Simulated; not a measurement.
Crystal: TaC.

```
CELL_PARAMETERS angstrom
0.00000 2.22300 2.22300
2.22300 0.00000 2.22300
2.22300 2.22300 0.00000
ATOMIC_POSITIONS crystal
Ta 0.00000 0.00000 0.00000
C 0.50000 0.50000 0.50000
```

* Program: an electronic-structure code
* Task: relaxation of cell and atoms
* Functional: RPBE
* Potentials or basis: all-electron LAPW, scalar-relativistic
* Basis error allowed: 0.001 eV/atom
* k mesh: 10 × 10 × 10
* Occupations: fermi-dirac, width 0.05 eV
* Spin: no spin polarisation

At the start: volume 10.99 Å³/atom.

**Question.** How do energy, volume and symmetry change on relaxing?

**Answer.** Over 5 steps the energy falls by 12.0 meV/atom and the volume is 11.35 Å³/atom (+3.3 %); space group Fm-3m (No. 225, to 0.05 Å).

Step by step:
| step | energy change (eV) | largest force (eV/Å) | volume (Å³) |
| --- | --- | --- | --- |
| 1 | 0.0000 | 0.0000 | 21.97 |
| 2 | -0.0180 | 0.0000 | 23.09 |
| 3 | -0.0241 | 0.0000 | 22.72 |
| 4 | -0.0241 | 0.0000 | 22.70 |
| 5 | -0.0241 | 0.0000 | 22.70 |

Final structure:
```cif
data_structure
_symmetry_space_group_name_H-M 'P 1'
_symmetry_Int_Tables_number 1
_cell_length_a 3.1782
_cell_length_b 3.1782
_cell_length_c 3.1782
_cell_angle_alpha 60.000
_cell_angle_beta 60.000
_cell_angle_gamma 60.000
_cell_volume 22.70
loop_
_atom_site_label
_atom_site_type_symbol
_atom_site_fract_x
_atom_site_fract_y
_atom_site_fract_z
_atom_site_occupancy
Ta1 Ta 0.00000 0.00000 0.00000 1
C1 C 0.50000 0.50000 0.50000 1
```

Timing: the RPBE cell relaxation behind this (2 atoms in its input) took 34 s of wall time on one thread of Arm Neoverse V1, with a peak memory of 0.34 GiB. Launch command: `dft run input.yaml --threads 1 --pin off --max-ram 3072MiB --backend cpu --events-out ev --progress --plain --runs-dir out`. The host was shared, and the program was a development build.
